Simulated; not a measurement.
**TiAl: O interstitial**

These are results of an electronic-structure code, DFT PBE, scalar-relativistic, plane waves, PAW, not measurements. (420 eV cutoff, 7×7×7 k-mesh, Gaussian smearing of 0.10 eV, no spin polarisation)

Host crystal, relaxed:

```
Ti Al
1.0
     2.82164    0.00000    0.00000
     0.00000    2.82164    0.00000
     0.00000    0.00000    4.07827
Ti Al
1 1
Direct
  0.50000 0.50000 0.50000
  0.00000 0.00000 0.00000
```

Supercell of 16 atoms, rows in host cell vectors: 0 -2 1; -2 0 -1; 2 0 -1. Atoms relax at the host's cell, keeping the symmetry that the supercell leaves at the site. The cell is small, so energies carry finite-size errors of tenths of an eV. The host is a metal.

Defect: O interstitial at (0.000, 0.000, 0.500) of the host cell, charge 0.

Q: Give the relaxed supercell.

A:
```
CELL_PARAMETERS angstrom
0.00000 -5.64328 4.07827
-5.64328 0.00000 -4.07827
5.64328 0.00000 -4.07827
ATOMIC_POSITIONS crystal
Ti 0.25798 0.00798 0.75000
Ti 0.75144 0.25000 0.00144
Ti 0.24856 0.25000 0.49856
Ti 0.25798 0.75000 0.00798
Ti 0.75144 0.00144 0.25000
Ti 0.74202 0.49202 0.75000
Ti 0.24856 0.49856 0.25000
Ti 0.74202 0.75000 0.49202
Al 0.00000 0.01423 0.01423
Al 0.50000 0.25000 0.25000
Al 0.00000 0.25000 0.75000
Al 0.00000 0.75000 0.25000
Al 0.50000 0.00000 0.50000
Al 0.50000 0.50000 0.00000
Al 0.00000 0.48577 0.48577
Al 0.50000 0.75000 0.75000
O 0.00000 0.75000 0.75000
```
Around the defect: 4 Ti at 2.06 Å, 2 Al at 2.15 Å. The run ended with a moment of 0.00 μB (no spin polarisation).

Wall times, where recorded: PBE single point (16 atoms), 24 s on 4 threads of Intel Xeon at 2.7 GHz; PBE relaxation (17 atoms), 41 s on 4 threads of Intel Xeon 6975P-C (Granite Rapids). Launch command: `dft run input.yaml --threads 4 --pin off --max-ram 10240MiB --backend cpu --events-out ev --progress --plain --runs-dir out`. Each time covers all that its run computed. The machines were shared, and the program was a development build.
